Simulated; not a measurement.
Input and command of a calculation (plane waves; scalar-relativistic PAW potentials unless the input names others):

```yaml
crystal:
  lattice:
    - [2.02212691, -2.0096183, -0.02425521]
    - [2.02212691, 2.0096183, -0.02425521]
    - [-1.56088638, 0.0, 4.2440328]
  atoms:
    - { symbol: Na, position: [0.3275604433, 0.3275604433, 0.6880363877] }
    - { symbol: Na, position: [0.6724395567, 0.6724395567, 0.3119636123] }
    - { symbol: C, position: [0.0, 0.0, 0.0] }
    - { symbol: "N", position: [0.1485000394, 0.1485000394, 0.2288959643] }
    - { symbol: "N", position: [0.8514999606, 0.8514999606, 0.7711040357] }
basis:
  ecutwfc: 420
kpoints:
  mp_grid: { grid: [8, 8, 6] }
hamiltonian:
  xc: pbe
scf:
  occupations: { method: gaussian, width: 0.02 }
  max_iter: 80
output:
  forces: true
  eigenvalues: true
  stress: true
```

```bash
dft run input.yaml --threads 1 --pin off --max-ram 3072MiB --backend cpu --events-out ev --progress --plain --runs-dir out
```

Abridged log:
```
Pseudopotentials: kind: paw
Pseudopotential: Na, paw, valence charge 9, recommended cutoff 420 eV (normal)
Pseudopotential: C, paw, valence charge 4, recommended cutoff 420 eV (normal)
Pseudopotential: N, paw, valence charge 5, recommended cutoff 420 eV (normal)
Functional definition: PBE
Crystal: 5 atoms, lattice volume = 34.341 Å³
Basis set: ecut = 420 eV, 675 PW (Γ), exchange–correlation on 40×40×64 points (8 copies of the dense FFT grid, shifted against one another)
Bands: 21, of which v1, the nominal top of the filled ones, is band 16 counted from 1 (15 counted from 0)
Symmetry: 4 space group operations
Space group: C2/m (ITA 12), of the structure as read, at distance tolerance 3.3e-5 Å
k-points: 114 of 384
Initial density: superposition of atomic densities (neutral atoms: chi_scale 0, normalization atom), corrected by the library's trained network
Initial wavefunctions: pseudopotential atomic-orbital guess
Functional: x = pbe(κ = 0.804, μ = 0.21951497), c = pbe(β = 0.06672455)
SCF iter   1: F=—  HF=-3980.517817 eV  |F-HF|=—  |Δ(HF+E_count)|=         —  Δρ=1.97e-2  dr2=1.33e-1  ethr=1.77e-3  ⟨swp⟩=6.0  Hψ=12194  notcnv=0
SCF iter   2: F=—  HF=-3980.489578 eV  |F-HF|=—  |Δ(HF+E_count)|=   2.82e-2  Δρ=1.01e-2  dr2=1.47e-2  ethr=4.17e-4  ⟨swp⟩=2.3  Hψ=4407  notcnv=0  defer=114
SCF iter   3: F=—  HF=-3980.491075 eV  |F-HF|=—  |Δ(HF+E_count)|=   1.50e-3  Δρ=3.39e-3  dr2=2.46e-3  ethr=4.60e-5  ⟨swp⟩=2.1  Hψ=3662  notcnv=0
automatic band count: iteration 3 solves 20 bands in place of 21: the levels show a gap, and the empty bands left out lie too high to hold charge; the band table lists the bands solved (type scf.n_extra_bands for more)
SCF iter   4: F=—  HF=-3980.491518 eV  |F-HF|=—  |Δ(HF+E_count)|=   4.43e-4  Δρ=7.02e-4  dr2=6.06e-5  ethr=7.69e-6  ⟨swp⟩=3.0  Hψ=4304  notcnv=0
SCF iter   5: F=—  HF=-3980.491992 eV  |F-HF|=—  |Δ(HF+E_count)|=   4.75e-4  Δρ=6.93e-5  dr2=6.26e-7  ethr=1.89e-7  ⟨swp⟩=2.0  Hψ=4067  notcnv=0
SCF iter   6: F=-3980.491994 eV  HF=-3980.491994 eV  |F-HF|=6.58e-8  |Δ(HF+E_count)|=   1.24e-6  Δρ=1.73e-5  dr2=3.89e-8  ethr=3.13e-10  ⟨swp⟩=6.8  Hψ=10814  notcnv=0
SCF 1 converged in 6 iterations: F = -3980.491994 eV  dr2 = 3.89e-8
SCF converged after 6 iterations
Free energy (F): -3980.491994 eV
Harris-Foulkes:  -3980.491994 eV  (|F-HF|=6.58e-8)
Internal energy: -3980.491994 eV  (E = F + TS)
E sigma→0 (E₀):  -3980.491994 eV
Fermi energy:    14.291177 eV
--- Forces (eV/Å), atoms counted from 1 ---
  atom   1  Na    -0.33116839     0.00000000     1.30368787
  atom   2  Na     0.33116839     0.00000000    -1.30368787
  atom   3  C      0.00000000     0.00000000     0.00000000
  atom   4  N     10.08001527     0.00000000    37.11952750
  atom   5  N    -10.08001527     0.00000000   -37.11952750
--- Stress (GPa, compression-positive) ---
      121.128255       0.000000      96.132471
        0.000000      98.144908       0.000000
       96.132417       0.000000     461.547953
  P = ⅓ Tr σ = 226.9404 GPa (2269.404 kbar)
```

Question: The run was meant for a cell not far from equilibrium. Find the fault.

Answer: The fault is a lattice far too small (lattice vectors times 0.800). Setting it back cures it. The run converged all the same, with an energy at zero smearing 2.7 eV/atom above the reference's, pressure 226.94 GPa, largest force 38.464 eV/Å, gap on the mesh 6.07 eV, so convergence alone doesn't show that an input is right. A reference run of the cell with lattice vectors 2.5277 -2.5120 -0.0303; 2.5277 2.5120 -0.0303; -1.9511 0.0000 5.3050 Å and the atoms in their places converged, and the end of its own relaxation has pressure 0.00 GPa, largest force 0.002 eV/Å, gap on the mesh 2.92 eV.

Of two timed runs behind this (inputs of 5 atoms), the shorter needed 4.1 s of wall time and the longer 99 s, on one thread (processor not recorded). Among them: PBE cell relaxation, 99 s. The program was a development build.
